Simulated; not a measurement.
Crystal: CrSBr.

```
Br Cr S
1.0
     3.54046    0.00000    0.00000
     0.00000    4.75547    0.00000
     0.00000    0.00000    8.39404
Br Cr S
2 2 2
Direct
  0.50000 0.50000 0.33404
  0.00000 0.00000 0.66596
  0.00000 0.50000 0.12126
  0.50000 0.00000 0.87874
  0.00000 0.00000 0.07050
  0.50000 0.50000 0.92950
```

The cell is a database's computed one.

```yaml
Program: an electronic-structure code
Task: relaxation of cell and atoms
Functional: LDA
Potentials_or_basis: built-in PAW
Cutoff: "420 eV (not typed: the program's choice for these potentials)"
k_mesh: 8 × 6 × 3
Occupations: fermi-dirac, width 0.05 eV
Spin: collinear spin, ferromagnetic start
Starting_moments: "[0.0, 0.0, 3.0, 3.0, 0.0, 0.0] μB"
Hubbard_terms: Cr d U = 1 eV
```

At the start: volume 23.55 Å³/atom.

Where does the relaxation end?

It ends after 8 steps and the volume is 20.90 Å³/atom (-11.3 %); space group Pmmn (No. 59, to 0.05 Å); moment 6.00 μB per cell.

The path:
| step | energy change (eV) | largest force (eV/Å) | volume (Å³) |
| --- | --- | --- | --- |
| 1 | 0.0000 | 0.4079 | 141.33 |
| 2 | -0.1515 | 0.2561 | 130.50 |
| 3 | -0.1713 | 0.0649 | 126.09 |
| 4 | -0.1738 | 0.0226 | 125.47 |
| 5 | -0.1740 | 0.0213 | 125.73 |
| 6 | -0.1744 | 0.0035 | 125.38 |
| 7 | -0.1711 | 0.0032 | 125.38 |
| 8 | -0.1711 | 0.0032 | 125.38 |

Final structure:
```yaml
crystal:
  lattice:
    - [3.46621, 0.00000, 0.00000]
    - [0.00000, 4.62942, 0.00000]
    - [0.00000, 0.00000, 7.81341]
  atoms:
    - { symbol: Br, position: [0.50000, 0.50000, 0.35363] }
    - { symbol: Br, position: [0.00000, 0.00000, 0.64637] }
    - { symbol: Cr, position: [0.00000, 0.50000, 0.12919] }
    - { symbol: Cr, position: [0.50000, 0.00000, 0.87081] }
    - { symbol: S, position: [0.00000, 0.00000, 0.07282] }
    - { symbol: S, position: [0.50000, 0.50000, 0.92718] }
```

Caveat: the magnetic or orbital state may not be the lowest; the plane-wave basis is chosen anew once the cell has moved, so the energies of steps on either side of that aren't comparable; only a ferromagnetic start was run, and an antiferromagnetic order may lie lower in energy; the PAW data sets come from PBE, with cores solved anew for the run's functional, which leaves a small shift of forces and pressure.

Time and hardware: the LDA+U cell relaxation behind this (6 atoms in its input) needed 2.4 min of wall time on 2 threads of Arm Neoverse V1, with a peak memory of 0.71 GiB. The command was `dft run input.yaml --threads 2 --pin off --max-ram 5632MiB --backend cpu --events-out ev --progress --plain --runs-dir out`. The host was shared, so the time is rough. The program was a development build.
